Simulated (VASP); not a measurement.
Runs of VASP 6.6.1 on BaHg. Symmetry: Pm-3m, No. 221, cubic system. The conventional cell has a = 4.179 Å, b = 4.179 Å, c = 4.179 Å, α = 90.00°, β = 90.00°, γ = 90.00°. Ba (site symmetry m-3m) has 8 Hg at 3.62 Å as nearest neighbours. Around Hg (site symmetry m-3m) lie 8 Ba at 3.62 Å. The cell comes from a database or a generator and needn't be the stable form of this composition.

```tsv
level	potentials or basis	gap on the mesh (eV)	pressure (GPa)
LDA	VASP PAW LDA potentials, release 64 (Ba_sv, Hg)	none	(a)
revPBE	VASP PAW PBE potentials, release 64 (Ba_sv, Hg)	none	1.8
PBEsol	VASP PAW PBE potentials, release 64 (Ba_sv, Hg)	none	-1.2
PBE	VASP PAW PBE potentials, release 64 (Ba_sv, Hg)	none	0.8
```

Alike in all rows: task single point; no spin polarisation; cell as given; k mesh 5 × 5 × 5; cutoff (eV) 520; smearing methfessel-paxton 0.1 eV.

Problem. Fill in the values left out.

Solution. (a) -2.5.

Caveats: the PAW data sets were made with another functional, which shifts forces and pressure a little (some runs).

A k mesh can miss the band edges, and the runs leave out spin-orbit coupling on Ba, Hg.

A gap of «none» marks a metal or a gap under the smearing width.

Wall time of the runs with 2 atoms in the input: LDA single point, 5.1 s; revPBE single point, 6.2 s; PBEsol single point, 6.5 s; PBE single point, 7 s. They ran on one MPI rank of Intel Xeon Platinum 8488C (Sapphire Rapids). Launch command: `mpirun -np 1 vasp_std > vasp.out`. The times give a sense of scale, and aren't a controlled comparison. The hosts were shared with other jobs.
